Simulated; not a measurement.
HgBr2 (started from an entry of an open crystallographic database) at its r2SCAN+rVV10 geometry, run in a PAW code at 4 levels of theory. No magnetic order and no zero-point or thermal motion.

The PBE+SOC input:
```yaml
crystal:
  lattice:
    - [2.2045069256, -3.4292334057, 0.0]
    - [2.2045069256, 3.4292334057, 0.0]
    - [0.0, 0.0, 12.5152040388]
  atoms:
    - { symbol: Hg, position: [0.8380692734, 0.1619307266, 0.4959976141] }
    - { symbol: Hg, position: [0.1619307266, 0.8380692734, 0.9959976141] }
    - { symbol: Br, position: [0.1118762998, 0.8881237002, 0.364380784] }
    - { symbol: Br, position: [0.8881237002, 0.1118762998, 0.864380784] }
    - { symbol: Br, position: [0.435923718, 0.564076282, 0.1276216019] }
    - { symbol: Br, position: [0.564076282, 0.435923718, 0.6276216019] }
kpoints:
  mp_grid: { grid: [8, 8, 2] }
  band_path:
    path:
      - [0.0, 0.0, 0.0]
      - [0.5, -0.5, 0.0]
      - [0.6466836982, -0.3533163018, 0.0]
      - [0.3533163018, 0.3533163018, 0.0]
      - [0.0, 0.0, -0.5]
      - [0.3533163018, 0.3533163018, -0.5]
      - [0.6466836982, -0.3533163018, -0.5]
      - [0.5, -0.5, -0.5]
      - [0.5, 0.0, 0.0]
      - [0.338542, -0.338542, 0.0]
    npoints: 1
hamiltonian:
  xc: pbe
scf:
  occupations: { method: fixed }
  n_extra_bands: 10
magnetization:
  noncollinear: true
  spin_orbit: true
output:
  forces: true
  stress: true
  eigenvalues: true
```

Main results, then, where recorded, the levels near the gap in eV from the Fermi energy (columns number the bands from 0), one row a point of the path (Γ, Y, C₀, Σ₀, Z, A₀, E₀, T, S, Γ–Y (0.68)):
```
Crystal: 6 atoms, lattice volume = 189.224 Å³
Symmetry: 4 space group operations + 4 with time reversal
Magnetic group: BNS 36.173 (UNI 271)
```
```
Basis set: ecut = 420 eV, 3705 PW (Γ)
Bands: 78, of which v1, the nominal top of the filled ones, is band 68 counted from 1 (67 counted from 0)
k-points: 42 of 128
Free energy (F): -38844.999833 eV
Fermi energy:    4.090012 eV
--- Forces (eV/Å), atoms counted from 1 ---
  atom   1  Hg      0.00000      0.00111    -0.00574
  atom   2  Hg      0.00000    -0.00111    -0.00574
  atom   3  Br      0.00000    -0.03286    -0.08622
  atom   4  Br      0.00000      0.03286    -0.08622
  atom   5  Br      0.00000    -0.02634      0.09197
  atom   6  Br      0.00000      0.02634      0.09197
--- Stress (GPa, compression-positive) ---
        1.961296       0.000000       0.000000
        0.000000       2.189491       0.000000
        0.000000       0.000000       1.879730
  P = ⅓ Tr σ = 2.0102 GPa (20.102 kbar)
```
```tsv
band_60	band_61	band_62	band_63	band_64	band_65	band_66	band_67	band_68	band_69	band_70	band_71	band_72	band_73
-0.400	-0.400	-0.326	-0.326	-0.066	-0.066	-0.032	-0.032	2.150	2.150	3.343	3.343	4.772	4.772
-0.810	-0.810	-0.456	-0.456	-0.299	-0.299	-0.079	-0.079	2.644	2.644	2.924	2.924	5.311	5.311
-0.982	-0.928	-0.732	-0.710	-0.640	-0.604	-0.057	-0.056	2.967	2.995	3.253	3.280	6.014	6.017
-0.982	-0.928	-0.732	-0.710	-0.640	-0.604	-0.057	-0.056	2.967	2.995	3.253	3.280	6.014	6.017
-0.418	-0.418	-0.418	-0.418	-0.003	-0.003	-0.003	-0.003	2.741	2.741	2.741	2.741	4.852	4.852
-0.833	-0.833	-0.799	-0.799	-0.326	-0.326	-0.272	-0.272	3.097	3.097	3.109	3.109	5.979	5.979
-0.833	-0.833	-0.799	-0.799	-0.326	-0.326	-0.272	-0.272	3.097	3.097	3.109	3.109	5.979	5.979
-0.610	-0.610	-0.610	-0.610	-0.266	-0.266	-0.266	-0.266	2.850	2.850	2.850	2.850	5.471	5.471
-0.658	-0.658	-0.524	-0.524	-0.249	-0.249	-0.092	-0.092	2.731	2.731	3.082	3.082	5.027	5.027
-0.917	-0.885	-0.732	-0.648	-0.442	-0.373	-0.010	0.005	2.826	2.829	3.241	3.250	5.373	5.400
```

PBE+SOC gives an indirect gap of 2.15 eV, from Γ–Y (0.68 of the way from Γ) to Γ; the least direct gap is 2.18 eV at Γ.

r2SCAN. Against the first input these blocks differ (the band path and keys that only write files left aside):
```yaml
hamiltonian:
  xc: r2scan
scf:
  occupations: { method: fixed }
  n_extra_bands: 5
```
(magnetization left out)

```
Basis set: ecut = 500 eV, 4825 PW (Γ)
Bands: 39, of which v1, the nominal top of the filled ones, is band 34 counted from 1 (33 counted from 0)
k-points: 42 of 128
Free energy (F): -38830.450244 eV
Fermi energy:    3.632205 eV
--- Forces (eV/Å), atoms counted from 1 ---
  atom   1  Hg      0.00000    -0.00119    -0.00013
  atom   2  Hg      0.00000      0.00119    -0.00013
  atom   3  Br      0.00000      0.01105      0.00425
  atom   4  Br      0.00000    -0.01105      0.00425
  atom   5  Br      0.00000      0.00966    -0.00412
  atom   6  Br      0.00000    -0.00966    -0.00412
--- Stress (GPa, compression-positive) ---
        0.930296       0.000000       0.000000
        0.000000       0.866913       0.000000
        0.000000       0.000000       0.816750
  P = ⅓ Tr σ = 0.8713 GPa (8.713 kbar)
```
```tsv
band_30	band_31	band_32	band_33	band_34	band_35	band_36
-0.399	-0.284	-0.066	-0.036	2.625	3.784	5.564
-0.749	-0.325	-0.310	-0.093	3.054	3.339	6.026
-0.923	-0.697	-0.604	-0.013	3.405	3.693	6.883
-0.923	-0.697	-0.604	-0.013	3.405	3.693	6.883
-0.340	-0.340	-0.006	-0.006	3.200	3.200	5.616
-0.795	-0.795	-0.260	-0.260	3.530	3.530	6.933
-0.795	-0.795	-0.260	-0.260	3.530	3.530	6.933
-0.511	-0.511	-0.276	-0.276	3.254	3.254	6.185
-0.598	-0.464	-0.210	-0.108	3.176	3.521	5.739
-0.754	-0.739	-0.357	0.007	3.253	3.668	6.147
```

The r2SCAN gap is indirect, 2.62 eV (Γ–Y (0.68 of the way from Γ) to Γ), below the direct gap of 2.66 eV at Γ. At this geometry r2SCAN finds +0.87 GPa, compression counted positive: its own equilibrium volume is larger.

HSE06. Against the first input these blocks differ (the band path and keys that only write files left aside):
```yaml
kpoints:
  mp_grid: { grid: [4, 4, 2] }
hamiltonian:
  xc: hse06
scf:
  occupations: { method: fixed }
  n_extra_bands: 5
```
(magnetization left out)

```
Basis set: ecut = 420 eV, 3705 PW (Γ)
Bands: 39, of which v1, the nominal top of the filled ones, is band 34 counted from 1 (33 counted from 0)
k-points: 14 of 32
Exchange kernel: α = 0.2500, screened, ω = 0.2079 Å⁻¹, Wigner–Seitz truncation, v(0) = 1038.7550 eV·Å³, q-mesh 4×4×2
hybrid outer 1: dexx = +2.820e-2 eV, tail = 9.36e-5 eV
hybrid outer 2: dexx = +1.382e-6 eV, tail = 4.69e-8 eV, Δε = 2.33e-3 eV, ΔF = 5.31e-3 eV/Å
Free energy (F): -38776.628335 eV
Fermi energy:    3.236896 eV
--- Forces (eV/Å), atoms counted from 1 ---
  atom   1  Hg      0.00000      0.00032    -0.00252
  atom   2  Hg      0.00000    -0.00032    -0.00252
  atom   3  Br      0.00000      0.09768      0.11275
  atom   4  Br      0.00000    -0.09768      0.11275
  atom   5  Br      0.00000      0.09417    -0.11027
  atom   6  Br      0.00000    -0.09417    -0.11027
--- Stress (GPa, compression-positive) ---
        1.559838       0.000000       0.000000
        0.000000       0.941931       0.000000
        0.000000       0.000000       0.777300
  P = ⅓ Tr σ = 1.0930 GPa (10.930 kbar)
```
```tsv
band_30	band_31	band_32	band_33	band_34	band_35	band_36
-0.425	-0.346	-0.068	-0.020	3.314	4.584	6.116
-0.838	-0.389	-0.341	-0.113	3.854	4.154	6.591
-1.011	-0.765	-0.655	-0.021	4.232	4.542	7.477
-1.011	-0.765	-0.655	-0.021	4.232	4.542	7.477
-0.402	-0.402	0.000	0.000	3.927	3.927	6.170
-0.866	-0.866	-0.288	-0.288	4.365	4.365	7.533
-0.866	-0.866	-0.288	-0.288	4.365	4.365	7.533
-0.585	-0.585	-0.301	-0.301	4.068	4.068	6.757
-0.661	-0.525	-0.234	-0.120	3.961	4.334	6.312
-0.821	-0.810	-0.416	0.003	4.065	4.515	6.698
```

The HSE06 gap is indirect, 3.31 eV (Γ–Y (0.68 of the way from Γ) to Γ), below the direct gap of 3.33 eV at Γ. The mean pressure at these positions is +1.1 GPa, compression counted positive. (The program warns that its thresholds are loose for a hybrid's stress.)

Hartree-Fock. Against the first input these blocks differ (the band path and keys that only write files left aside):
```yaml
kpoints:
  mp_grid: { grid: [4, 4, 2] }
hamiltonian:
  xc: hf
scf:
  occupations: { method: fixed }
  n_extra_bands: 5
```
(magnetization left out)

```
Basis set: ecut = 420 eV, 3705 PW (Γ)
Bands: 39, of which v1, the nominal top of the filled ones, is band 34 counted from 1 (33 counted from 0)
k-points: 14 of 32
Exchange kernel: α = 1.0000, full range, Wigner–Seitz truncation, v(0) = 11154.6901 eV·Å³, q-mesh 4×4×2
hybrid outer 1: dexx = +2.168e0 eV, tail = 2.12e-2 eV
hybrid outer 2: dexx = +1.093e-3 eV, tail = 1.89e-4 eV, Δε = 7.31e-2 eV, ΔF = 1.06e-1 eV/Å
hybrid outer 3: dexx = +2.920e-5 eV, tail = 3.07e-6 eV, Δε = 1.75e-2 eV, ΔF = 5.30e-3 eV/Å
hybrid outer 4: dexx = +3.019e-7 eV, tail = 3.84e-8 eV, Δε = 2.11e-3 eV, ΔF = 2.09e-3 eV/Å
Free energy (F): -38342.929987 eV
Fermi energy:    0.636890 eV
--- Forces (eV/Å), atoms counted from 1 ---
  atom   1  Hg      0.00000      0.00036      0.00017
  atom   2  Hg      0.00000    -0.00036      0.00017
  atom   3  Br      0.00000    -0.03108    -0.09415
  atom   4  Br      0.00000      0.03108    -0.09415
  atom   5  Br      0.00000    -0.07864      0.09383
  atom   6  Br      0.00000      0.07864      0.09383
--- Stress (GPa, compression-positive) ---
        4.426217       0.000000       0.000000
        0.000000       4.940501       0.000000
        0.000000       0.000000       3.967680
  P = ⅓ Tr σ = 4.4448 GPa (44.448 kbar)
```
```tsv
band_30	band_31	band_32	band_33	band_34	band_35	band_36
-0.673	-0.614	-0.158	0.000	9.928	11.487	12.470
-1.280	-0.724	-0.521	-0.245	10.600	10.975	13.019
-1.462	-1.131	-0.915	-0.139	11.152	11.569	14.081
-1.462	-1.131	-0.915	-0.139	11.152	11.569	14.081
-0.728	-0.728	-0.048	-0.048	10.625	10.625	12.572
-1.250	-1.250	-0.469	-0.469	11.320	11.320	14.148
-1.250	-1.250	-0.469	-0.469	11.320	11.320	14.148
-0.960	-0.960	-0.451	-0.451	10.874	10.874	13.144
-0.988	-0.865	-0.387	-0.230	10.786	11.229	12.772
-1.241	-1.100	-0.738	-0.082	10.921	11.482	13.169
```

With Hartree-Fock the gap is 9.93 eV and direct, at Γ. The mean pressure at these positions is +4.4 GPa, compression counted positive. The stress of a hybrid is loosely converged here.

Small level splittings and stresses of the hybrids carry the error of their coarser meshes.

Totals of different functionals, or with and without spin-orbit coupling, can't be compared.

Only the levels marked +SOC include spin-orbit coupling.

The meshes of the hybrids are coarse, so their gaps aren't converged to the digits shown.

Time and hardware: 7 timed runs behind this (inputs of 6 atoms) took 20 s to 2.5 min of wall time each (median 42 s), on 2 threads of AMD EPYC 7R13 (Zen 3), plus one NVIDIA H100 GPU for 3 of the runs. Among them: PBE band structure, 20 s on 2 threads; r2SCAN single point, 23 s on 2 threads; HSE06 single point, 57 s on one NVIDIA H100 GPU, with 2 threads; r2SCAN+rVV10 relaxation, 2.5 min on 2 threads. Launch command of the longest: `dft run input.yaml --threads 2 --pin off --max-ram 18432MiB --backend cpu --events-out ev --progress --plain --runs-dir out`. This isn't a like-for-like benchmark. The hosts were shared, so the times are rough. The program was a development build.
